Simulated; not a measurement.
Na2Te (Fm-3m) from a database of computed structures (r2SCAN geometry), in the program:

```
CELL_PARAMETERS angstrom
0.00000 3.63909 3.63909
3.63909 0.00000 3.63909
3.63909 3.63909 0.00000
ATOMIC_POSITIONS crystal
Na 0.25000 0.25000 0.25000
Na 0.75000 0.75000 0.75000
Te 0.00000 0.00000 0.00000
```

G0W0@r2SCAN with 714 empty bands, a screening cutoff of 220 eV and a 4×4×4 mesh (PAW, contour deformation) gives 3.831 eV over the mesh points, from an r2SCAN gap of 2.666 eV; it sums over 731 bands with 725 plane waves in the screening and a wave cutoff of 500 eV. G0W0 values are finite-basis, finite-mesh values. Calculated for a static, non-magnetic cell.

Question: Estimate the gap with potentials of the kind norm-conserving.

Answer: 3.838 eV (+0.007 eV), from a Kohn-Sham gap of 2.668 eV.

Question: Estimate the gap with starting point PBE0.

Answer: 4.182 eV (+0.351 eV), from a Kohn-Sham gap of 3.528 eV.

Question: Estimate the gap with starting point HSE06.

Answer: 3.945 eV (+0.114 eV), from a Kohn-Sham gap of 2.886 eV.

No spin-orbit coupling is included; it can move band edges with weight on the heavy atoms by tenths of an eV.

Cost: 4 timed runs behind this (inputs of 3 atoms) took 15 to 75 s of wall time each, on one NVIDIA H100 GPU, with 2 threads of AMD EPYC 7R13 (Zen 3). The hosts were shared, and the program was a development build.
